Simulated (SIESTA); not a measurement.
Runs of SIESTA 5.4.2 on AgPd. The cell holds a slab with vacuum, 6 atoms: a = 2.814 Å, b = 2.814 Å, c = 26.697 Å, α = 90.00°, β = 90.00°, γ = 120.00°. 

```csv
potentials or basis,gap on the mesh (eV),largest force (eV/Å)
"PseudoDojo 0.4 standard (PBE files), TZP (energy shift 0.003 Ry; two zetas on semicore shells)",none,0.10
"PseudoDojo 0.4 standard (PBE files), TZDP (energy shift 0.003 Ry; two zetas on semicore shells)",none,0.10
"PseudoDojo 0.4 standard (PBE files), DZ (energy shift 0.003 Ry; two zetas on semicore shells)",none,0.17
"PseudoDojo 0.4 standard (PBE files), SZP (energy shift 0.003 Ry)",none,(a)
"PseudoDojo 0.4 standard (PBE files), DZP (energy shift 0.003 Ry; two zetas on semicore shells)",none,0.13
```

Alike in all rows: task single point; level PBE; no spin polarisation; cell as given; k mesh 8 × 8 × 1; smearing fermi-dirac 0.05 eV; grid cutoff 800 Ry; energy shift 0.003 Ry.

**Question.** Estimate the missing entries.

**Answer.** (a) 0.06.

Caveats: the basis of atomic orbitals isn't converged, which shifts pressures, moduli and gaps; the basis has no polarisation orbitals (some runs).

A k mesh can miss the band edges, and the runs leave out spin-orbit coupling on Ag, Pd.

A gap of «none» marks a metal or a gap under the smearing width.

Cost: 5 timed runs behind this (PBE single point; inputs of 6 atoms) took 3.8 to 17 min of wall time each (median 7.7 min), on one thread of Arm Neoverse N1. Launch command of the longest: `siesta < AgPd.fdf > AgPd.out 2>&1`. The hosts were shared, so the times are rough.
